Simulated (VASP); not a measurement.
Write the native input for VASP 6.6.1 that does the following.

| Quantity | Value |
| --- | --- |
| Task | band structure |
| Functional | r2SCANh |
| Potentials or basis | VASP PAW PBE potentials, release 64 (Te, Mg) |
| Cutoff | 520 eV |
| k mesh | 4 × 4 × 2 |
| Occupations | fermi-dirac, width 0.05 eV |
| Spin | no spin polarisation |
| Grid for exact exchange (PRECFOCK) | Fast |
| Exchange at q = 0 | truncated |
| Further INCAR settings | ALGO = Normal; EDIFF = 1e-07; NBANDS = 16 |

MgTe:

```
Te Mg
1.0
     4.52000    0.00000    0.00000
    -2.26000    3.91443    0.00000
     0.00000    0.00000    7.33000
Te Mg
2 2
Direct
  0.66667 0.33333 0.88500
  0.33333 0.66667 0.38500
  0.66667 0.33333 0.50000
  0.33333 0.66667 0.00000
```

One way to write it, as run:

POSCAR

```
MgTe
1.0
    4.5200000000      0.0000000000      0.0000000000
   -2.2600000000      3.9144348251      0.0000000000
    0.0000000000      0.0000000000      7.3300000000
Te Mg
2 2
Direct
    0.6666666667      0.3333333333      0.8850000000
    0.3333333333      0.6666666667      0.3850000000
    0.6666666667      0.3333333333      0.5000000000
    0.3333333333      0.6666666667      0.0000000000
```

INCAR.step1

```
SYSTEM = MgTe
  PREC = Accurate
  ENCUT = 520
  EDIFF = 1E-5
  ISMEAR = -1
  SIGMA = 0.05
  LREAL = .False.
  LASPH = .True.
  NELM = 80
  ALGO = Normal
  ISIF = 2
  LWAVE = .True.
  LCHARG = .False.
  NBANDS = 16
  GGA = PE
```

INCAR.step2

```
SYSTEM = MgTe
  PREC = Accurate
  ENCUT = 520
  EDIFF = 1E-7
  ISMEAR = -1
  SIGMA = 0.05
  LREAL = .False.
  LASPH = .True.
  NELM = 80
  ALGO = Normal
  ISIF = 2
  LWAVE = .False.
  LCHARG = .False.
  METAGGA = R2SCAN
  LHFCALC = .True.
  AEXX = 0.1
  LMIXTAU = .True.
  PRECFOCK = Fast
  NBANDS = 16
  ISTART = 1
  HFRCUT = -1
```

KPOINTS

```
Automatic mesh
0
Gamma
  4 4 2
  0 0 0
```

KPOINTS_OPT

```
path GMKGALHA,LM,KH
10
line-mode
reciprocal
 0.0000000000  0.0000000000  0.0000000000  G
 0.5000000000  0.0000000000  0.0000000000  M

 0.5000000000  0.0000000000  0.0000000000  M
 0.3333333333  0.3333333333  0.0000000000  K

 0.3333333333  0.3333333333  0.0000000000  K
 0.0000000000  0.0000000000  0.0000000000  G

 0.0000000000  0.0000000000  0.0000000000  G
 0.0000000000  0.0000000000  0.5000000000  A

 0.0000000000  0.0000000000  0.5000000000  A
 0.5000000000  0.0000000000  0.5000000000  L

 0.5000000000  0.0000000000  0.5000000000  L
 0.3333333333  0.3333333333  0.5000000000  H

 0.3333333333  0.3333333333  0.5000000000  H
 0.0000000000  0.0000000000  0.5000000000  A

 0.5000000000  0.0000000000  0.5000000000  L
 0.5000000000  0.0000000000  0.0000000000  M

 0.3333333333  0.3333333333  0.0000000000  K
 0.3333333333  0.3333333333  0.5000000000  H
```

Potentials or basis: VASP PAW PBE potentials, release 64 (Te, Mg).

Run with:

```sh
$ cat potpaw_PBE.64/Te/POTCAR potpaw_PBE.64/Mg/POTCAR > POTCAR
$ cp INCAR.step1 INCAR
$ mpirun -np 1 vasp_std > vasp.out
$ cp INCAR.step2 INCAR
$ mpirun -np 1 vasp_std > vasp.out
```

Results of the run:

```json
{
  "Pressure": "1.4 GPa",
  "Largest force": "0.239 eV/Å",
  "Band gap on the k mesh": "3.72 eV, direct",
  "Band gap along the path": "3.72 eV, direct"
}
```

Caveat: the k mesh is coarse (spacing up to 0.43 Å⁻¹), so the values aren't converged, least of all with exact exchange; the PAW data sets were made with another functional, which shifts forces and pressure a little; spin-orbit coupling is left out, which moves the levels of the heavy elements.

Run time: 19 min on 1 thread of Intel(R) Xeon(R) Platinum 8488C (Sapphire Rapids) (shared host), peak memory 0.33 GiB.
